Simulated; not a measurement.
Structure: a 4-atom cell of CsS started from a crystallographic database, at its r2SCAN minimum. Space group Immm (No. 71), orthorhombic; conventional cell a = 5.204 Å, b = 7.400 Å, c = 8.947 Å, 43.06 Å³ an atom. Cs is surrounded by 6 S at 3.50–3.56 Å; S is surrounded by 1 S at 2.11 Å and 6 Cs at 3.50–3.56 Å.

5 runs of a PAW code on this cell differ in the functional (and in the settings that go with it). Levels are in eV from each run's valence top; v1 is the last filled band, c1 the first empty one.

Run A, mean stress 0.0 GPa (compression positive):
```
point     v2     v1    c1    c2
    Γ  -0.46   0.00  2.59  2.90
    X  -0.39  -0.20  2.85  2.96
   F₂  -0.42  -0.39  2.91  3.06
   Y₀  -0.39  -0.21  2.65  3.01
    R  -0.54  -0.31  3.07  3.18
    W  -0.52  -0.50  2.66  4.09
```

Run B, mean stress 0.0 GPa (compression positive):
```
point     v2     v1    c1    c2
    Γ  -0.45   0.00  3.16  3.73
    X  -0.41  -0.18  3.54  3.83
   F₂  -0.44  -0.37  3.58  3.94
   Y₀  -0.41  -0.20  3.40  3.73
    R  -0.55  -0.31  3.86  3.95
    W  -0.52  -0.50  3.45  4.71
```

Run C, mean stress -1.7 GPa (compression positive):
```
point     v2     v1    c1    c2
    Γ  -0.46   0.00  1.93  2.43
    X  -0.40  -0.17  2.39  2.51
   F₂  -0.43  -0.38  2.47  2.62
   Y₀  -0.40  -0.19  2.16  2.54
    R  -0.55  -0.32  2.62  2.73
    W  -0.53  -0.53  2.15  3.49
```

Run D, mean stress 0.0 GPa (compression positive):
```
point     v2     v1    c1    c2
    Γ  -0.46   0.00  3.88  4.48
    X  -0.41  -0.18  4.27  4.59
   F₂  -0.45  -0.38  4.31  4.70
   Y₀  -0.42  -0.20  4.14  4.48
    R  -0.55  -0.32  4.59  4.71
    W  -0.52  -0.51  4.21  5.44
```

Run E, mean stress +0.4 GPa (compression positive):
```
point     v2     v1    c1    c2
    Γ  -0.45   0.00  2.25  2.57
    X  -0.39  -0.18  2.63  2.65
   F₂  -0.42  -0.37  2.72  2.73
   Y₀  -0.39  -0.20  2.35  2.77
    R  -0.53  -0.30  2.73  2.98
    W  -0.50  -0.50  2.33  3.72
```

Task: Match the runs to LDA, PBE, r2SCAN, HSE06, PBE0.

Result: A is r2SCAN, B is HSE06, C is LDA, D is PBE0, E is PBE. In order of the gap: LDA 1.46, PBE 1.71, r2SCAN 2.01, HSE06 2.70, PBE0 3.43 eV.

Spin-unpolarised throughout; all numbers are computed.

Spin-orbit coupling is left out.

The stress of a hybrid is loosely converged in these runs.

The meshes of the hybrids are coarse, so their gaps aren't converged to the digits shown.

Wall time of the runs with 4 atoms in the input: LDA single point, 6.9 s; PBE band structure, 7.7 s; r2SCAN single point, 15 s; PBE relaxation, 36 s; r2SCAN relaxation, 56 s; PBE0 single point, 6.4 min; HSE06 single point, 6.9 min. They ran on 2 threads (processor not recorded). Launch command: `dft run input.yaml --threads 2 --pin off --max-ram 2211MiB --backend cpu --events-out ev --progress --plain --runs-dir out`. Each time covers all that its run computed. The program was a development build.
